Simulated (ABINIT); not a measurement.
Set up this calculation in ABINIT 10.8.3 (patched build), as the native input.

| Item | Value |
| --- | --- |
| Task | single point |
| Functional | PBE |
| Potentials or basis | JTH PAW PBE v2.0 |
| Cutoff | 435 eV |
| k mesh | 9 × 6 × 6 |
| Occupations | fermi-dirac, width 0.05 eV |
| Spin | no spin polarisation |
| Fine-grid cutoff | 870.764 eV |

The system is W.

```
CELL_PARAMETERS angstrom
2.80966 0.00000 0.00000
0.00000 4.86387 0.00000
0.00000 0.00000 4.92370
ATOMIC_POSITIONS crystal
W 0.80404 0.92913 0.75151
W 0.21170 0.43819 0.76138
W 0.21701 0.05754 0.24791
W 0.81267 0.56135 0.25130
```

This isn't the form of W at room conditions, which is bcc.

The cell isn't the ideal one: atoms moved at random, drawn with an rms of 0.05 Å.

The input as run:

run.abi

```
# Pseudopotentials
pp_dirpath "./"
pseudos "W.GGA_PBE-JTH.xml"

# Structure
acell 2.809662 4.86387 4.923695 Angstrom
rprim
     1.0000000000     0.0000000000     0.0000000000
     0.0000000000     1.0000000000     0.0000000000
     0.0000000000     0.0000000000     1.0000000000
ntypat 1
znucl 74
natom 4
typat 1 1 1 1
xred
     0.8040380000     0.9291260000     0.7515080000
     0.2116970000     0.4381940000     0.7613770000
     0.2170050000     0.0575400000     0.2479060000
     0.8126700000     0.5613540000     0.2512970000
chkprim 0
chksymtnons 0
tolsym 1.0e-6

# Plane-wave basis
ecut 16.0
pawecutdg 32.0
pawxcdev 0

# k points
kptopt 1
ngkpt 9 6 6
nshiftk 1
shiftk 0.0 0.0 0.0

# Exchange and correlation
ixc 11

# Bands and occupations
nband 34
occopt 3
tsmear 0.05 eV

# SCF cycle
nstep 100
tolvrs 1.0e-9

# Output
iomode 3
prtwf 0
prtden 0
prteig 0
prtebands 0
```

Potentials or basis: JTH PAW PBE v2.0.

Command:

```console
$ abinit run.abi > log 2>&1
```

Results of the run:

```
Pressure                                              : -2.6 GPa
Largest force                                         : 0.826 eV/Å
Band gap on the k mesh                                : none (metal or under the smearing width)
Valence electrons inside the program's atomic spheres : W 11.69, 11.68, 11.70 (radii [1.2763] Å)
```

Wall time 7.3 min on 1 thread of Arm Neoverse V1 (shared host), peak memory 0.29 GiB.
